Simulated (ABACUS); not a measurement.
HfPbO3:

```
Pb Hf O
1.0
     4.15548    0.00000    0.00000
     0.00000    4.15548    0.00000
     0.00000    0.00000    4.15548
Pb Hf O
1 1 3
Direct
  0.00000 0.00000 0.00000
  0.50000 0.50000 0.50000
  0.50000 0.50000 0.00000
  0.50000 0.00000 0.50000
  0.00000 0.50000 0.50000
```

The cell comes from a database or a generator and needn't be the stable form of this composition.

| Item | Value |
| --- | --- |
| Program | ABACUS 3.10.1 |
| Task | single point |
| Functional | PBE |
| Potentials or basis | PseudoDojo NC SR 0.4.1 PBE standard |
| Cutoff | 1143 eV |
| Density cutoff | 4572 eV |
| Basis | plane waves |
| k mesh | 7 × 7 × 7 |
| Occupations | fermi-dirac, width 0.05 eV |
| Spin | no spin polarisation |

On this cell: pressure 0.0 GPa; largest force zero by symmetry; band gap on the k mesh 2.70 eV, indirect (least direct gap 2.84 eV).

The same run follows on a disturbed copy (atoms moved at random, drawn with an rms of 0.05 Å):

```
Pb Hf O
1.0
     4.15548    0.00000    0.00000
     0.00000    4.15548    0.00000
     0.00000    0.00000    4.15548
Pb Hf O
1 1 3
Direct
  0.98970 0.99872 0.99316
  0.50978 0.50098 0.49812
  0.50494 0.50292 0.99597
  0.50696 0.99911 0.49394
  0.99465 0.50871 0.50084
```

**Question.** What changes?

**Answer.** The energy moves by +5.0 meV/atom; pressure 0.4 GPa; largest force 0.793 eV/Å; band gap on the k mesh 2.71 eV, indirect (least direct gap 2.83 eV).

Forces in eV/Å, atoms in the order of the input:
```
Pb  -0.023 -0.083 -0.003
Hf  -0.678 -0.082 -0.116
O   -0.040 -0.031  0.101
O   -0.050  0.252  0.023
O    0.791 -0.057 -0.005
```

Stress tensor (GPa, compression positive):
```
 0.77 -0.02  0.01
-0.02  0.18 -0.01
 0.01 -0.01  0.16
```

Caveats: there are fewer bands than atomic start orbitals, so a level may be missed at k points of high symmetry; spin-orbit coupling is left out, which as a rule narrows the gap of such compounds by several tenths of an eV; an odd mesh through Γ misses points on the zone boundary, where band edges often lie.

Timing: of two timed runs behind this (PBE single point; inputs of 5 atoms), the shorter took 9 s of wall time and the longer 78 s, on 4 MPI ranks of Intel Xeon 6975P-C (Granite Rapids). Launch command: `OMP_NUM_THREADS=1 mpirun -np 4 abacus > log`. The hosts were shared with other jobs, which can slow a run.
